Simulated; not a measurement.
## FeO2: the effect of functional

The system is FeO2.

```
Fe O
1.0
     1.51554    0.87500    4.98590
    -1.51554    0.87500    4.98590
     0.00000   -1.74999    4.98590
Fe O
1 2
Cartesian
  0.0000 0.0000 7.4788
  0.0000 0.0000 3.4714
  0.0000 0.0000 11.4863
```

The cell comes from a database or a generator and needn't be the stable form of this composition.

The cell isn't the ideal one: volume scaled by 1.04.

Alike in all runs:

* Program: an electronic-structure code
* Task: single point
* Potentials or basis: built-in PAW
* Cutoff: 420 eV (not typed: the program's choice for these potentials)
* k mesh: 10 × 10 × 10
* Occupations: fermi-dirac, width 0.05 eV
* Spin: collinear spin, ferromagnetic start
* Starting moments: [3.0, 0.0, 0.0] μB

```tsv
functional	pressure (GPa)	largest force (eV/Å)
LDA	-32.0	2.30
PBE	?	?
PBEsol	-27.4	1.93
```

Question: What does the run with functional PBE give?

Answer: Pressure -22.5 GPa; largest force 1.60 eV/Å.

Caveats: a cell with one magnetic atom can't hold antiferromagnetic order, which such compounds often take; forces of over 1 eV/Å show positions far from the minimum, so gaps and moduli don't describe the material at rest; the PAW data sets come from PBE, with cores solved anew for the run's functional, which leaves a small shift of forces and pressure (some runs).

Wall times with 3 atoms in the input: PBEsol single point, 12 s; LDA single point, 12 s; PBE single point, 18 s. They ran on one thread of Intel Xeon at 2.3 GHz. Launch command: `dft run input.yaml --threads 1 --pin off --max-ram 3584MiB --backend cpu --events-out ev --progress --plain --runs-dir out`. This isn't a like-for-like benchmark. The hosts were shared, and the program was a development build.
